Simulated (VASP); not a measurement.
The system is YN.

```
CELL_PARAMETERS angstrom
0.00000 2.43850 2.43850
2.43850 0.00000 2.43850
2.43850 2.43850 0.00000
ATOMIC_POSITIONS crystal
Y 0.00000 0.00000 0.00000
N 0.50000 0.50000 0.50000
```

```yaml
Program: VASP 6.6.1
Task: single point
Functional: PBE
Potentials_or_basis: VASP PAW PBE potentials, release 64 (Y_sv, N)
Cutoff: 520 eV
k_mesh: 9 × 9 × 9
Occupations: fermi-dirac, width 0.05 eV
Spin: no spin polarisation
```

On this cell: pressure 2.8 GPa; largest force zero by symmetry; band gap on the k mesh 0.24 eV, indirect (least direct gap 0.64 eV).

The same run follows on a disturbed copy (atoms moved at random, drawn with an rms of 0.05 Å):

```
Y N
1.0
     0.00000    2.43850    2.43850
     2.43850    0.00000    2.43850
     2.43850    2.43850    0.00000
Y N
1 1
Direct
  0.01193 0.98222 0.01773
  0.49027 0.50510 0.50827
```

Q: What changes?

A: The energy moves by +2.7 meV/atom; pressure 3.0 GPa; largest force 0.162 eV/Å; band gap on the k mesh 0.34 eV, indirect (least direct gap 0.70 eV).

Forces on the atoms (eV/Å):
```
Y    0.053 -0.153  0.005
N   -0.053  0.153 -0.005
```

Stress tensor (GPa, compression positive):
```
2.73 0.08 0.00
0.08 3.74 0.01
0.00 0.01 2.49
```

Caveats: an odd mesh through Γ misses points on the zone boundary, where band edges often lie.

Time and hardware: of two timed runs behind this (PBE single point; inputs of 2 atoms), the shorter needed 55 s of wall time and the longer 4.6 min, on one MPI rank of AMD EPYC 7R43 (Zen 3). Launch command: `mpirun -np 1 vasp_std > vasp.out`. The hosts were shared, so the times are rough.
